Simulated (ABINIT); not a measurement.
**TaP: single point with PBE**

The system is TaP.

```xyz
4
Lattice="-1.6625 1.6625 5.7007 1.6625 -1.6625 5.7007 1.6625 1.6625 -5.7007" Properties=species:S:1:pos:R:3 pbc="T T T"
Ta    0.0000    0.0000    8.5463
Ta    1.6625    0.0000    5.6960
P     0.0000    0.0000    1.8974
P     0.0000    1.6625    4.7477
```

The cell is a database's computed one.

- Program: ABINIT 10.8.3 (patched build)
- Task: single point
- Functional: PBE
- Potentials or basis: SG15 NC PBE v1.2
- Cutoff: 816 eV
- k mesh: 7 × 7 × 7
- Occupations: fermi-dirac, width 0.05 eV
- Spin: no spin polarisation

```json
{"Pressure": "2.0 GPa", "Largest force": "0.015 eV/Å", "Band gap on the k mesh": "0.02 eV, indirect (least direct gap 0.06 eV)", "Valence electrons inside the program's atomic spheres": "Ta 23.06; P 2.90"}
```

Forces in eV/Å, atoms in the order of the input:
```
Ta   0.000  0.000 -0.015
Ta   0.000  0.000 -0.015
P    0.000  0.000  0.015
P    0.000  0.000  0.015
```

Stress tensor (GPa, compression positive):
```
2.20 0.00 0.00
0.00 2.20 0.00
0.00 0.00 1.47
```

Levels at points of the mesh, in eV from the valence-band top:
| k point | band 29 | band 30 | band 31 | band 32 | band 33 | band 34 | band 35 | band 36 |
| --- | --- | --- | --- | --- | --- | --- | --- | --- |
| (0.00, 0.00, 0.00) | -2.49 | -1.98 | -1.63 | -1.63 | 1.07 | 2.01 | 2.58 | 3.17 |

It took 7.5 min on 1 thread of Arm Neoverse V1, on a shared host, peak memory 0.19 GiB.

Caveat: spin-orbit coupling is left out, which moves the levels of the heavy elements; an odd mesh through Γ misses points on the zone boundary, where band edges often lie.
